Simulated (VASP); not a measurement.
Input of a VASP 6.6.1 run:

Contents of INCAR:

```
PREC     = Accurate       # precision mode
ENCUT    = 550            # plane-wave cutoff, eV
EDIFF    = 1E-7           # SCF threshold, eV
ISMEAR   = 0              # smearing method
SIGMA    = 0.02           # smearing width, eV
LREAL    = False          # projectors in reciprocal space
LASPH    = True           # aspherical terms in the spheres
NELM     = 60             # most SCF steps
ALGO     = Fast           # electronic algorithm
ISIF     = 2              # what is computed and relaxed
LWAVE    = False          # write WAVECAR
LCHARG   = True           # write CHGCAR
GGA      = PS             # functional
LELF     = True           # ELF
LVHAR    = True         
NBANDS   = 16             # bands
```

KPOINTS

```
Automatic mesh
0
Gamma
  10 10 8
```

Contents of POSCAR:

```
TiO
3.031
    1.000000000000      0.000000000000      0.000000000000
   -0.500000000000      0.866025403794      0.000000000000
    0.000000000000      0.000000000000      1.068195315078
Ti O
1 1
Direct
    0.6666666667      0.3333333333      0.0000000000
    0.0000000000      0.0000000000      0.5000000000
```

Potentials or basis: VASP PAW PBE potentials, release 64 (Ti_sv_GW, O_GW).

Run with:

```console
$ cat potpaw_PBE.64/Ti_sv_GW/POTCAR potpaw_PBE.64/O_GW/POTCAR > POTCAR
$ mpirun -np 1 vasp_std > vasp.out
```

Estimate the pressure.

-41.4 GPa.

What does it give for the band gap on the k mesh?

0.02 eV, direct.

Stress tensor (GPa, compression positive):
```
-34.72   0.00   0.00
  0.00 -34.72   0.00
  0.00   0.00 -54.66
```

Caveat: the pressure on the cell as given is tens of GPa; the PAW data sets were made with another functional, which shifts forces and pressure a little. A hybrid or GW would open this gap; PBEsol tends to underestimate it.

The PBEsol single point behind this (2 atoms in its input) took 40 s on one MPI rank of AMD EPYC 9R45 (Zen 5). The host was shared, so the time is rough.
